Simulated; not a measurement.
The cell is CsCu2I3 (started from an entry of an open crystallographic database); cell and atoms were relaxed with r2SCAN. Space group Cmcm (No. 63), orthorhombic; conventional cell a = 10.112 Å, b = 13.438 Å, c = 6.320 Å, 35.78 Å³ an atom. Cs has 10 I at 3.95–4.34 Å; Cu has 1 Cu at 2.60 Å and 4 I at 2.64–2.65 Å; I has 4 Cu at 2.65 Å and 2 Cs at 4.24 Å; I has 2 Cu at 2.64 Å and 4 Cs at 3.95–4.34 Å.

```cif
data_structure
_symmetry_space_group_name_H-M 'P 1'
_symmetry_Int_Tables_number 1
_cell_length_a 8.4086
_cell_length_b 8.4086
_cell_length_c 6.3205
_cell_angle_alpha 90.000
_cell_angle_beta 90.000
_cell_angle_gamma 106.076
_cell_volume 429.41
loop_
_atom_site_label
_atom_site_type_symbol
_atom_site_fract_x
_atom_site_fract_y
_atom_site_fract_z
_atom_site_occupancy
Cs1 Cs 0.33638 0.66362 0.25000 1
Cs2 Cs 0.66362 0.33638 0.75000 1
Cu1 Cu 0.87146 0.87146 0.00000 1
Cu2 Cu 0.12854 0.12854 0.50000 1
Cu3 Cu 0.12854 0.12854 0.00000 1
Cu4 Cu 0.87146 0.87146 0.50000 1
I1 I 0.87438 0.12562 0.25000 1
I2 I 0.12562 0.87438 0.75000 1
I3 I 0.83603 0.61229 0.25000 1
I4 I 0.16397 0.38771 0.75000 1
I5 I 0.61229 0.83603 0.75000 1
I6 I 0.38771 0.16397 0.25000 1
```

3 runs of the program on this cell differ in the functional (and in the settings that go with it). Levels are in eV from each run's valence top; v1 is the last filled band, c1 the first empty one.

Run A, mean stress -2.6 GPa (compression positive):

| point | v5 | v3 | v1 | c1 | c2 | c3 |
| --- | --- | --- | --- | --- | --- | --- |
| Γ | -0.81 | -0.44 | 0.00 | 1.67 | 2.50 | 2.95 |
| Y | -0.91 | -0.70 | -0.28 | 2.85 | 3.00 | 3.18 |
| C₀ | -0.84 | -0.67 | -0.29 | 2.74 | 3.03 | 3.32 |
| Z | -0.56 | -0.54 | -0.53 | 2.30 | 2.30 | 2.92 |
| A₀ | -0.80 | -0.57 | -0.53 | 3.12 | 3.12 | 3.60 |
| T | -0.86 | -0.58 | -0.51 | 3.18 | 3.18 | 3.75 |

Run B, mean stress 0.0 GPa (compression positive):

| point | v5 | v3 | v1 | c1 | c2 | c3 |
| --- | --- | --- | --- | --- | --- | --- |
| Γ | -0.78 | -0.46 | 0.00 | 2.36 | 2.89 | 3.33 |
| Y | -0.87 | -0.69 | -0.26 | 3.24 | 3.45 | 3.66 |
| C₀ | -0.80 | -0.66 | -0.26 | 3.14 | 3.49 | 3.79 |
| Z | -0.54 | -0.54 | -0.51 | 2.80 | 2.80 | 3.46 |
| A₀ | -0.77 | -0.56 | -0.52 | 3.55 | 3.55 | 4.13 |
| T | -0.81 | -0.57 | -0.50 | 3.61 | 3.61 | 4.24 |

Run C, mean stress +0.8 GPa (compression positive):

| point | v5 | v3 | v1 | c1 | c2 | c3 |
| --- | --- | --- | --- | --- | --- | --- |
| Γ | -0.78 | -0.45 | 0.00 | 1.88 | 2.58 | 3.05 |
| Y | -0.88 | -0.68 | -0.27 | 2.91 | 3.10 | 3.26 |
| C₀ | -0.81 | -0.65 | -0.27 | 2.82 | 3.14 | 3.39 |
| Z | -0.54 | -0.53 | -0.51 | 2.42 | 2.42 | 3.03 |
| A₀ | -0.78 | -0.55 | -0.52 | 3.19 | 3.19 | 3.70 |
| T | -0.82 | -0.56 | -0.49 | 3.25 | 3.25 | 3.85 |

Task: Match the runs to LDA, PBE, r2SCAN.

Result: A is LDA, B is r2SCAN, C is PBE. In order of the gap: LDA 1.67, PBE 1.88, r2SCAN 2.36 eV. The stress vanishes for r2SCAN, which relaxed the cell.

The values are computed, spin-unpolarised, and not measurements.

Spin-orbit coupling is left out, which matters wherever the heavy atoms make up the band edges.

Wall time of the runs with 12 atoms in the input: LDA single point, 13 s; r2SCAN single point, 21 s; PBE band structure, 27 s; PBE relaxation, 95 s; r2SCAN relaxation, 99 s. They ran on 4 threads of Intel Xeon 6975P-C (Granite Rapids). Launch command: `dft run input.yaml --threads 4 --pin off --max-ram 7372MiB --backend cpu --events-out ev --progress --plain --runs-dir out`. This isn't a like-for-like benchmark. The hosts were shared, and the program was a development build.
